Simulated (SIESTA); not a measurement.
Crystal: CaHCl.

```
Ca Cl H
1.0
     3.85100    0.00000    0.00000
     0.00000    3.85100    0.00000
     0.00000    0.00000    6.86100
Ca Cl H
2 2 2
Cartesian
  1.9255 0.0000 5.8593
  0.0000 1.9255 1.0017
  1.9255 0.0000 2.0926
  0.0000 1.9255 4.7684
  1.9255 1.9255 0.0000
  0.0000 0.0000 0.0000
```

Base run:

```yaml
Program: SIESTA 5.4.2
Functional: LDA
Potentials_or_basis: PseudoDojo 0.4 standard (LDA files)
Basis: DZP (energy shift 0.003 Ry; two zetas on semicore shells; d shell added on Ca)
Grid_cutoff: 800 Ry
Energy_shift: 0.003 Ry
k_mesh: 7 × 7 × 4
Occupations: fermi-dirac, width 0.05 eV
Spin: no spin polarisation
```

Its results: band gap on the k mesh 4.12 eV, direct; pressure -0.7 GPa; largest force 1.085 eV/Å.

**Question.** The run is repeated on the same cell with these changes: functional from LDA to PBEsol; potentials or basis from PseudoDojo 0.4 standard (LDA files) to PseudoDojo 0.4 standard (PBEsol files). What comes out?

**Answer.** Band gap on the k mesh 4.23 eV, direct; pressure 1.5 GPa; largest force 1.137 eV/Å.

Caveats: the basis of atomic orbitals isn't converged, which shifts pressures, moduli and gaps; forces of over 1 eV/Å show positions far from the minimum, so gaps and moduli don't describe the material at rest.

Not every run made on this cell is shown here.

Wall time of the runs with 6 atoms in the input: LDA band structure, 1.8 min; PBEsol band structure, 1.8 min. They ran on one thread of Arm Neoverse V1. Launch command: `siesta < CaHCl.fdf > CaHCl.out 2>&1`. Each time covers all that its run computed. The hosts were shared with other jobs, which can slow a run.
